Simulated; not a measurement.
# BaMn2As2: levels of theory

Aim: for BaMn2As2, compare levels of theory.

Computed with an electronic-structure code (DFT LDA, scalar-relativistic, plane waves, PAW, and further levels as typed in the inputs, unless a step's input says otherwise).

**What is known from experiment.**

Neutron powder diffraction with Rietveld refinement gives a = 4.1539 ± 0.0002 Å and c = 13.4149 ± 0.0008 Å at 10 K, on a solid-state synthesised sample with about 8 wt.% of an impurity phase [3]. At room temperature the same work finds 4.1684 ± 0.0002 and 13.4681 ± 0.0008 Å [3]. Single-crystal X-ray diffraction on a Sn-flux crystal at 293 K agrees closely, with 4.1686 ± 0.0004 and 13.473 ± 0.003 Å [2]. Powder X-ray diffraction on MnAs-flux material gives the smaller values 4.1633 ± 0.0009 and 13.448 ± 0.004 Å, from a least-squares fit to peak positions [1]. That difference exceeds the quoted errors, and a systematic shift in the peak positions is one possible cause. The conventional cell volume is 231.47 ± 0.02 Å³ at 10 K [3], against 233.94 ± 0.07 Å³ for powdered crystals grown without flux [4]. Cooling thus shrinks the cell by about 1%, which makes the 10 K set the better match for a static calculation. At 10 K the Mn–As bond is 2.558 ± 0.002 Å and the in-plane Mn–Mn distance 2.9373 ± 0.0002 Å [3]; a room-temperature Mn–As length of 2.566 ± 0.002 Å is quoted from earlier neutron work [5].

The magnetic order is collinear G-type, each Mn moment being antiparallel to its nearest neighbours, with 3.88 ± 0.04 μB per Mn along c at 10 K [3]. The Néel temperature is 625 ± 1 K, from a power-law fit to the ordered moment [3]. Anisotropic susceptibility of a Sn-flux crystal, corrected for traces of ferromagnetic MnAs, also points to a collinear antiferromagnet with c as the easy axis [2]. The electronic heat capacity coefficient of a MnAs-flux crystal, fitted between 2 and 5 K, is 0.0 ± 0.4 mJ/mol K² per formula unit, which is taken to confirm a nonmetallic ground state [2]. The total heat capacity is about 130 J/mol K at 300 K, close to the classical lattice limit [2]. The small energy gap depends on how it is read. Infrared reflectivity of a Sn-flux crystal gives an in-plane gap 2Δ of 48 meV at 10 K, while the c-axis spectra look insulating but show no identifiable gap [5]. Arrhenius fits to transport give activation energies of 38.4 ± 2 meV between 70 and 300 K for a flux-free crystal [4], and 27 meV between 60 and 100 K for a Sn-flux crystal [2]. An activation energy equals half the gap only for intrinsic conduction, and the dependence on sample and fit range suggests that defect states contribute. Two interband transitions appear in the room-temperature reflectivity near 0.87 and 3.2 eV [5]; they are not estimates of the fundamental gap. Under pressure the activation energy falls, and room-temperature X-ray diffraction on powder shows a change of compressibility near 5 GPa, assigned to a crossover from insulator to metal without a collapsed tetragonal phase [4].

Sources

[1] "Electronic structure and Magnetism in BaMn$_2$As$_2$ and BaMn$_2$Sb$_2$" (2009, arXiv:0901.0272)
[2] "Magnetic, Transport, and Thermal Properties of Single Crystals of the Layered Arsenide BaMn2As2" (2009, arXiv:0901.3370)
[3] "Nature of the Magnetic Order in BaMn2As2" (2009, arXiv:0907.4094)
[4] "Pressure Induced Metallization of BaMn2As2" (2011, arXiv:1110.4969)
[5] "Optical properties of the iron-pnictide analog BaMn2As2" (2012, arXiv:1207.2360)

The runs below aren't set against these values.

## 1. Starting point

The structure is tetragonal, space group I4/mmm (No. 139). The conventional cell has a = 4.169 Å, b = 4.169 Å, c = 13.473 Å, α = 90.00°, β = 90.00°, γ = 90.00°. Ba (site symmetry 4/mmm) is surrounded by 8 As at 3.49 Å and 8 Mn at 3.96 Å. Mn (site symmetry -4m2) has 4 As at 2.57 Å and 4 Mn at 2.95 Å as nearest neighbours. Around As (site symmetry 4mm) lie 4 Mn at 2.57 Å and 4 Ba at 3.49 Å.

Structure file:

```
CELL_PARAMETERS angstrom
-2.08430 2.08430 6.73650
2.08430 -2.08430 6.73650
2.08430 2.08430 -6.73650
ATOMIC_POSITIONS crystal
Ba 0.00000 0.00000 0.00000
Mn 0.75000 0.25000 0.50000
Mn 0.25000 0.75000 0.50000
As 0.36150 0.36150 0.00000
As 0.63850 0.63850 0.00000
```

## 2. Single point: BaMn2As2, moments +−

input.yaml reads:

```yaml
crystal:
  lattice:
    - [-2.0843, 2.0843, 6.7365]
    - [2.0843, -2.0843, 6.7365]
    - [2.0843, 2.0843, -6.7365]
  atoms:
    - { symbol: Ba, position: [0.0, 0.0, 0.0] }
    - { symbol: Mn, position: [0.75, 0.25, 0.5], spin: 4.0 }
    - { symbol: Mn, position: [0.25, 0.75, 0.5], spin: -4.0 }
    - { symbol: As, position: [0.3615, 0.3615, 0.0] }
    - { symbol: As, position: [0.6385, 0.6385, 0.0] }
magnetization:
  spin_polarized: true
scf:
  occupations: { method: gaussian, width: 0.01 }
output:
  forces: true
  stress: true
  populations: true
  write_density: true
  write_potential: true
  elf: true
  volumetric_format: npy
hamiltonian:
  xc: lda
kpoints:
  mp_grid: { grid: [10, 10, 10] }
```

Launch:

```console
$ dft run input.yaml --threads 2 --pin off --max-ram 6144MiB --backend cpu --events-out ev --progress --plain --runs-dir out
```

Output:

```text
Warning: RAYON_NUM_THREADS=2 ignored (pool sized by the plan → 2); use --threads N
basis.fft_grid_basis auto: the FFT boxes are laid along the combinations [[1, -1, 0], [0, 1, 0], [1, 0, 1]] of the cell's own vectors, 5.895, 7.353 and 4.169 Å long. The dense box has 40×50×30 points. Along the cell's own vectors, as sized, it would have 50×50×50, 2.08 times as many. Of the 8 symmetry operations that the crystal satisfies within crystal.symmetry.tolerance (time reversal apart; of a slab, those that keep its plane) the dense box along the cell's own vectors carries 8, and the one as laid loses 7 of those. basis.fft_grid_basis: typed keeps the cell's own vectors: state it where this run's energies or levels are differenced outside the engine with another run's, or held beside a run that keeps those vectors. Those combinations have planes normal to reciprocal vector 3, as the cell's own vectors have. Each planar average written beside output.write_density, output.write_potential has a row for each plane of the box: 30. The volumetric files lie along those combinations, not along the cell's own vectors: a cube or XSF file states them, and fields.json those of NumPy files.
Engine: dft, x86_64-unknown-linux-gnu
Pseudopotentials: kind: paw
Pseudopotential: Ba, paw, valence charge 10, recommended cutoff 420 eV (normal), Ba.paw
Pseudopotential: Mn, paw, valence charge 15, recommended cutoff 420 eV (normal), Mn.paw
Pseudopotential: As, paw, valence charge 15, recommended cutoff 420 eV (normal), As.paw
Functional definition: SPW92
  exchange = slater_x
  correlation = pw_c
Crystal: 5 atoms, lattice volume = 117.062 Å³
Basis set: ecut = 420 eV, 2267 PW (Γ), FFT grids on a1−a2, a2, a1+a3
Bands: 47, of which v1, the nominal top of the filled ones, is band 35 counted from 1 (34 counted from 0)
Symmetry: 8 space group operations
Space group: I-4m2 (ITA 119), of the structure as read, at distance tolerance 4.9e-5 Å
Magnetic group: BNS 139.538 (UNI 1198), of the structure as read, at distance tolerance 4.9e-5 Å
k-points: 102 of 1000 (time reversal used)
Non-local potential: Ba, projectors of the file, l = 0: 3, l = 1: 2, l = 2: 2, l = 3: 2
Non-local potential: Mn, projectors of the file, l = 0: 3, l = 1: 2, l = 2: 3, l = 3: 1
Non-local potential: As, projectors of the file, l = 0: 2, l = 1: 2, l = 2: 3, l = 3: 1
PAW form: soft (Blöchl's): semilocal exchange-correlation on the pseudo side does not see the compensation charge
PAW frozen core: Ba, regenerated for the run's functional, and the local potential with it (the file was generated under x = pbe(κ = 0.804, μ = 0.2195149727645171), c = pbe(β = 0.06672455060314922))
PAW frozen core: Mn, regenerated for the run's functional, and the local potential with it (the file was generated under x = pbe(κ = 0.804, μ = 0.2195149727645171), c = pbe(β = 0.06672455060314922))
PAW frozen core: As, regenerated for the run's functional, and the local potential with it (the file was generated under x = pbe(κ = 0.804, μ = 0.2195149727645171), c = pbe(β = 0.06672455060314922))
PAW one-centre angular grid: Ba, 194 points (default); XC on 64 Gauss nodes
PAW one-centre angular grid: Mn, 590 points (default); XC on 64 Gauss nodes
PAW one-centre angular grid: As, 590 points (default); XC on 64 Gauss nodes
Initial density: superposition of atomic densities (chi_scale 0.1, normalization cell, long waves kept (reshape's long-wave potential 0.03 eV rms))
Starting moments: Σ|m| = 8 μB on 2 of 5 sites
Starting magnetic order: antiferromagnet; an inversion exchanges its spin sublattices: spin-degenerate at every k-point
Initial wavefunctions: pseudopotential atomic-orbital guess
Functional: x = slater, c = lda
SCF iter   1: F=—  HF=-23011.221155 eV  |F-HF|=—  |Δ(HF+E_count)|=         —  Δρ=1.85e-2 (↑1.85e-2 ↓1.85e-2)  dr2=2.46e0  dr2_m=2.47e-2  M=0.000 μB ∫|m|=7.777 μB  β_m=0.30  ethr=3.10e-3  ⟨swp⟩=7.2  Hψ=40336  notcnv=0  defer=198
Mixer restart at iter 1: flushing history
preconditioner: auto → Kerker (q_TF=auto, 2.504 Å⁻¹)  [metal: Δε(μ)=0.009 eV  Ē_g=8.261 eV  σ=0.010 eV  W_gap=0.49  n_scr=32 (ndim 8)  ℏωp=19.4 eV  f_vac=0.000  D(μ)=1.75/eV (n_scr^D=10)]
spin=Collinear: Kerker preconditioning applied to the charge; magnetization (m = ρ↑ − ρ↓) channel mixes plain (no charge-response kernel on spin).
SCF iter   2: F=—  HF=-23011.453357 eV  |F-HF|=—  |Δ(HF+E_count)|=   2.32e-1  Δρ=1.35e-2 (↑1.35e-2 ↓1.35e-2)  dr2=1.37e0  dr2_m=2.01e-2  M=0.000 μB ∫|m|=7.758 μB  β_m=0.63  ethr=3.10e-3  ⟨swp⟩=2.0  Hψ=12446  notcnv=0  defer=1214
SCF iter   3: F=—  HF=-23011.708355 eV  |F-HF|=—  |Δ(HF+E_count)|=   2.55e-1  Δρ=5.92e-3 (↑5.92e-3 ↓5.92e-3)  dr2=2.20e-1  dr2_m=5.64e-3  M=-0.000 μB ∫|m|=7.652 μB  β_m=0.63  ethr=1.95e-3  ⟨swp⟩=3.0  Hψ=14890  notcnv=0  defer=1214
SCF iter   4: F=—  HF=-23011.692785 eV  |F-HF|=—  |Δ(HF+E_count)|=   1.56e-2  Δρ=3.65e-3 (↑3.65e-3 ↓3.65e-3)  dr2=3.26e-2  dr2_m=7.24e-3  M=0.000 μB ∫|m|=7.602 μB  β_m=0.81  ethr=3.14e-4  ⟨swp⟩=3.9  Hψ=20889  notcnv=0  defer=1174
SCF iter   5: F=—  HF=-23011.696236 eV  |F-HF|=—  |Δ(HF+E_count)|=   3.45e-3  Δρ=2.12e-3 (↑2.12e-3 ↓2.12e-3)  dr2=7.79e-3  dr2_m=3.39e-3  M=0.000 μB ∫|m|=7.650 μB  β_m=0.67  ethr=4.65e-5  ⟨swp⟩=3.0  Hψ=19061  notcnv=0  defer=1174
SCF iter   6: F=—  HF=-23011.690592 eV  |F-HF|=—  |Δ(HF+E_count)|=   5.64e-3  Δρ=8.75e-4 (↑8.75e-4 ↓8.74e-4)  dr2=1.56e-3  dr2_m=5.12e-4  M=0.000 μB ∫|m|=7.646 μB  β_m=0.83  ethr=1.11e-5  ⟨swp⟩=3.0  Hψ=19279  notcnv=0  defer=1174
SCF iter   7: F=—  HF=-23011.691247 eV  |F-HF|=—  |Δ(HF+E_count)|=   6.55e-4  Δρ=2.82e-4 (↑2.79e-4 ↓2.82e-4)  dr2=4.07e-4  dr2_m=4.54e-6  M=-0.000 μB ∫|m|=7.660 μB  β_m=0.85  ethr=2.22e-6  ⟨swp⟩=2.1  Hψ=17693  notcnv=0  defer=1174
SCF iter   8: F=—  HF=-23011.691156 eV  |F-HF|=—  |Δ(HF+E_count)|=   9.13e-5  Δρ=8.42e-5 (↑7.97e-5 ↓8.42e-5)  dr2=1.82e-5  dr2_m=4.61e-6  M=0.000 μB ∫|m|=7.659 μB  β_m=0.93  ethr=5.81e-7  ⟨swp⟩=2.0  Hψ=14935  notcnv=0  defer=1174
SCF iter   9: F=—  HF=-23011.691156 eV  |F-HF|=—  |Δ(HF+E_count)|=   1.62e-8  Δρ=2.36e-5 (↑1.01e-5 ↓2.36e-5)  dr2=9.90e-7  dr2_m=1.05e-7  M=-0.000 μB ∫|m|=7.658 μB  β_m=0.95  ethr=2.60e-8  ⟨swp⟩=2.1  Hψ=15306  notcnv=0  defer=1174
SCF iter  10: F=—  HF=-23011.691156 eV  |F-HF|=—  |Δ(HF+E_count)|=   2.04e-8  Δρ=1.95e-5 (↑1.95e-5 ↓1.83e-5)  dr2=1.10e-6  dr2_m=5.75e-8  M=0.000 μB ∫|m|=7.658 μB  β_m=0.95  ethr=1.41e-9  ⟨swp⟩=2.0  Hψ=16705  notcnv=0  defer=1174
SCF iter  11: F=—  HF=-23011.691156 eV  |F-HF|=—  |Δ(HF+E_count)|=   2.02e-7  Δρ=3.71e-6 (↑3.71e-6 ↓2.86e-6)  dr2=5.33e-8  dr2_m=6.75e-10  M=-0.000 μB ∫|m|=7.658 μB  β_m=0.98  ethr=1.41e-9  ⟨swp⟩=2.0  Hψ=16153  notcnv=0  defer=1174
SCF iter  12: F=-23011.691156 eV  HF=-23011.691156 eV  |F-HF|=2.77e-8  |Δ(HF+E_count)|=   3.57e-9  Δρ=2.10e-6 (↑2.09e-6 ↓2.10e-6)  dr2=3.03e-8  dr2_m=1.13e-10  M=0.000 μB ∫|m|=7.658 μB  ethr=7.61e-11  ⟨swp⟩=16.0  Hψ=76582  notcnv=0
SCF 1 converged in 12 iterations: F = -23011.691156 eV  dr2 = 3.03e-8
SCF converged after 12 iterations
Magnetization: 0.0000 μB (35.0000 up, 35.0000 down)
Absolute magnetization: 7.6621 μB (∫|ρ↑−ρ↓|, with the PAW one-centre terms)
Spin contamination: 3.7490 ħ² per cell (⟨S²⟩ above its minimum at these occupations)
Per-site moments (μB) at R_I (Å): [(1.7255201007039786e-8, 1.439063947767679), (3.4352792537625794, 1.0598143761289427), (-3.4352791767348485, 1.0598143761289427), (-3.6468411758642156e-8, 1.0598143761289427), (-3.646841182628838e-8, 1.0598143761289431)]
Free energy (F): -23011.691156 eV
Harris-Foulkes:  -23011.691156 eV  (|F-HF|=2.77e-8)
Internal energy: -23011.691156 eV  (E = F + TS)
E sigma→0 (E₀):  -23011.691156 eV
Fermi energy:    10.487527 eV
--- Per-component energies (eV) ---
  E_band       = -1091.939872
  E_kinetic    = 979.225216
  E_local      = -10061.074086  (includes V_loc(G=0)·N_el)
  E_nonlocal   = -767.445316
  E_hartree    = 4766.665809
  E_xc         = -547.209312
  E_vxc        = -581.253427  (∫ρ·V_xc dr)
  E_paw        = -11057.896914  (= ΣΔE_a)
  E_vpaw       = -194.740790  (= ΣTr[D̂ρ^β])
  E_aug_tail   = -0.000007  (compensation charges beyond the density's cutoff)
  E_ewald      = -6329.157427
  E_core_change = 5.200882  (= ΣΔE_core)
  E_smearing   = -0.000000  (= −TS)
  E_closure    = 0.000000  (closes the sum)
  Σ components = -23011.691156   (vs F -23011.691156, Δ=0.00e0)
--- Forces (eV/Å), atoms counted from 1 ---
  atom   1  Ba    -0.00000000     0.00000000     0.00000000
  atom   2  Mn     0.00000000     0.00000000     0.00000000
  atom   3  Mn    -0.00000000     0.00000000     0.00000000
  atom   4  As    -0.00000000     0.00000000    -1.04036936
  atom   5  As     0.00000000     0.00000000     1.04036936
  max |Σ_I F_I| component: 4.44e-16 eV/Å
--- Stress (GPa, compression-positive) ---
       -9.086721       0.000000      -0.000000
        0.000000      -9.086721       0.000000
       -0.000000       0.000000      -8.437682
  P = ⅓ Tr σ = -8.8704 GPa (-88.704 kbar)
--- Band table (eV; the first three rows and the last of 204) ---
  k-point 0 ↑: bands = ["-69.8235", "-66.2014", "-38.9870", "-38.8993", "-38.8993", "-35.4188", "-35.3937", "-35.3937", "-24.7382", "-24.7382", "-24.7374", "-24.7364", "-24.7308", "-24.7308", "-24.7281", "-24.7278", "-24.7234", "-24.7221", "-17.7903", "-3.1100", "-2.7740", "-2.7740", "-1.0569", "0.2603", "5.5886", "7.1460", "7.1500", "7.1500", "7.8822", "8.2865", "8.3703", "8.3703", "10.2472", "10.2472", "10.4531", "10.7909", "10.8541", "11.6803", "12.0782", "12.3101", "12.7360", "12.7360", "13.9241", "14.6357", "14.8375", "15.0172", "15.1763"]
  k-point 1 ↑: bands = ["-69.8235", "-66.2014", "-38.9869", "-38.8994", "-38.8993", "-35.4188", "-35.3940", "-35.3938", "-24.7383", "-24.7382", "-24.7372", "-24.7363", "-24.7309", "-24.7308", "-24.7281", "-24.7278", "-24.7234", "-24.7221", "-17.7835", "-3.0747", "-2.8744", "-2.8185", "-0.8939", "0.2232", "5.7623", "6.9649", "7.1548", "7.2308", "7.7014", "8.1155", "8.3833", "8.4094", "9.8714", "9.9049", "10.3891", "10.8860", "11.1026", "11.6677", "12.0719", "12.4223", "12.8756", "12.9046", "14.0933", "14.3075", "14.9583", "15.0619", "15.2588"]
  k-point 2 ↑: bands = ["-69.8235", "-66.2014", "-38.9869", "-38.8996", "-38.8994", "-35.4187", "-35.3945", "-35.3940", "-24.7386", "-24.7383", "-24.7369", "-24.7362", "-24.7311", "-24.7308", "-24.7281", "-24.7279", "-24.7232", "-24.7219", "-17.7659", "-3.0551", "-2.9885", "-2.9326", "-0.5502", "0.1537", "6.0186", "6.6984", "7.0532", "7.2402", "7.3976", "8.1057", "8.3153", "8.4164", "9.3317", "9.5047", "10.2411", "10.8575", "11.3008", "11.6560", "11.8476", "12.4699", "13.1694", "13.2302", "13.9645", "14.4031", "14.7141", "15.2361", "15.6961"]
  k-point 101 ↓: bands = ["-69.8235", "-66.2014", "-38.9870", "-38.8993", "-38.8993", "-35.4188", "-35.3937", "-35.3937", "-24.7382", "-24.7382", "-24.7372", "-24.7365", "-24.7308", "-24.7308", "-24.7281", "-24.7278", "-24.7233", "-24.7222", "-17.7902", "-3.1888", "-2.7737", "-2.7737", "-0.4807", "-0.3135", "6.3652", "6.6481", "7.0753", "7.0753", "7.8830", "8.4855", "8.4855", "8.6750", "9.1283", "10.2907", "10.2907", "10.5906", "10.7429", "11.6825", "11.8736", "12.6786", "12.6786", "13.4765", "14.3927", "14.5029", "14.9793", "15.1533", "15.6061"]
--- Löwdin populations: 5 sites ---
  site symbol       q [e]    m [muB]
     0     Ba      8.3926     0.0000
     1     Mn     14.3264     3.7071
     2     Mn     14.3264    -3.7071
     3     As     16.1142     0.0000
     4     As     16.1142     0.0000
  spilling = 0.010373 (of n_electrons = 70.000000)
```

It took 52 s on 2 threads of Intel Xeon 6975P-C (Granite Rapids), shared host; peak memory 1 GiB.

By site:

| atom | moment in the atom's sphere (μB) | Löwdin electrons |
| --- | --- | --- |
| Ba1 | 0.00 | 8.39 |
| Mn2 | 3.44 | 14.33 |
| Mn3 | -3.44 | 14.33 |
| As4 | 0.00 | 16.11 |
| As5 | 0.00 | 16.11 |

The Löwdin counts miss 0.73 of the 70 electrons, which the atomic orbitals do not span, so they are no charges.

Axes a, b and c in the maps are those of this run's conventional cell (a, b, c = 4.169, 4.169, 13.473 Å).

Density in a lattice plane of the grid's cell (edges 4.17 and 13.47 Å, at 0.000 of the third edge), which holds Ba and Mn and As.

Ten even steps from ' ' (0.03 e/Å³) to '@' (28.27 e/Å³):
```
                
                
                
                
      ::@@::    
                
@@..          ..
::              
                
                
                
::              
@@..          ..
                
      ::@@::    
                
                
                
                
                
```
Columns run along the first of these edges and rows up along the second, over one cell in 8 and 20 even steps from the bottom left corner. Atoms in the plane (fractional): Ba at (0.00, 0.00), Mn at (0.50, 0.75), Mn at (0.50, 0.25), As at (0.00, 0.36), As at (0.00, 0.64).

ELF in the same plane.

Ten even steps from '0' (0.02) to '9' (0.89):
```
89600069
42001002
00111110
11124211
43169613
66424246
24741474
47741477
77510157
11000001
77510157
47741477
24741474
66424246
43169613
11124211
00111110
42001002
89600069
05910195
```
Columns run along the first of these edges and rows up along the second, over one cell in 8 and 20 even steps from the bottom left corner. Atoms in the plane (fractional): Ba at (0.00, 0.00), Mn at (0.50, 0.75), Mn at (0.50, 0.25), As at (0.00, 0.36), As at (0.00, 0.64).

Both are smooth fields of the valence electrons: close to the nuclei they are not physical.

Spin density (up less down) in a lattice plane of the grid's cell (edges 4.17 and 13.47 Å, at 0.000 of the third edge), which holds Ba and Mn and As.

Ten even steps from '0' (-6.63 e/Å³) to '9' (6.63 e/Å³):
```
55444445
45544455
45555555
45555555
45569655
44555554
44455544
44444444
54444444
54545545
45555555
55555555
55544455
55444445
54430344
54444444
54444444
54455544
44555554
55455455
```
Columns run along the first of these edges and rows up along the second, over one cell in 8 and 20 even steps from the bottom left corner. Atoms in the plane (fractional): Ba at (0.00, 0.00), Mn at (0.50, 0.75), Mn at (0.50, 0.25), As at (0.00, 0.36), As at (0.00, 0.64).

Maxima of ELF outside the ion cores: 0.74 beside As, off the lines to its neighbours, 1.2 Å from As.

## 3. Single point: PBEsol

Changes to input.yaml since step 2:

```diff
@@ -19,8 +19,4 @@
   populations: true
-  write_density: true
-  write_potential: true
-  elf: true
-  volumetric_format: npy
 hamiltonian:
-  xc: lda
+  xc: pbesol
 kpoints:
```

Launch:

```console
$ dft run input.yaml --threads 2 --pin off --max-ram 6144MiB --backend cpu --events-out ev --progress --plain --runs-dir out
```

Output, shortened:

```text
Warning: RAYON_NUM_THREADS=2 ignored (pool sized by the plan → 2); use --threads N
[...]
[... 4 set-up lines as earlier in the session ...]
Functional definition: PBEsol
[...]
Crystal: 5 atoms, lattice volume = 117.062 Å³
Basis set: ecut = 420 eV, 2267 PW (Γ), FFT grids on a1+a3, a2+a3, a3, exchange–correlation on 60×60×100 points (8 copies of the dense FFT grid, shifted against one another)
Bands: 47, of which v1, the nominal top of the filled ones, is band 35 counted from 1 (34 counted from 0)
[... 2 set-up lines as earlier in the session ...]
[...]
Free energy (F): -23229.039850 eV
[...]
E sigma→0 (E₀):  -23229.039850 eV
Fermi energy:    10.694173 eV
[...]
--- Forces (eV/Å), atoms counted from 1 ---
  atom   1  Ba    -0.00000000    -0.00000000     0.00000000
  atom   2  Mn     0.00000000     0.00000000     0.00000000
  atom   3  Mn    -0.00000000     0.00000000    -0.00000000
  atom   4  As    -0.00000000     0.00000000    -0.71744640
  atom   5  As     0.00000000     0.00000000     0.71744640
[...]
--- Stress (GPa, compression-positive) ---
       -6.015144       0.000000      -0.000000
        0.000000      -6.015144       0.000000
       -0.000000       0.000000      -5.667317
  P = ⅓ Tr σ = -5.8992 GPa (-58.992 kbar)
--- Band table (eV; the first three rows and the last of 204) ---
[...]
--- Löwdin populations: 5 sites ---
  site symbol       q [e]    m [muB]
     0     Ba      8.3935    -0.0000
     1     Mn     14.2875     3.8366
     2     Mn     14.2875    -3.8366
     3     As     16.1468    -0.0000
     4     As     16.1468    -0.0000
  spilling = 0.010541 (of n_electrons = 70.000000)
```

Wall time 39 s (2 threads of Intel Xeon 6975P-C (Granite Rapids), shared host); peak memory 1 GiB.

By site:

| atom | moment in the atom's sphere (μB) | Löwdin electrons |
| --- | --- | --- |
| Ba1 | 0.00 | 8.39 |
| Mn2 | 3.56 | 14.29 |
| Mn3 | -3.56 | 14.29 |
| As4 | 0.00 | 16.15 |
| As5 | 0.00 | 16.15 |

The Löwdin counts miss 0.74 of the 70 electrons, which the atomic orbitals do not span, so they are no charges.

(Continued in part 2 of 2.)
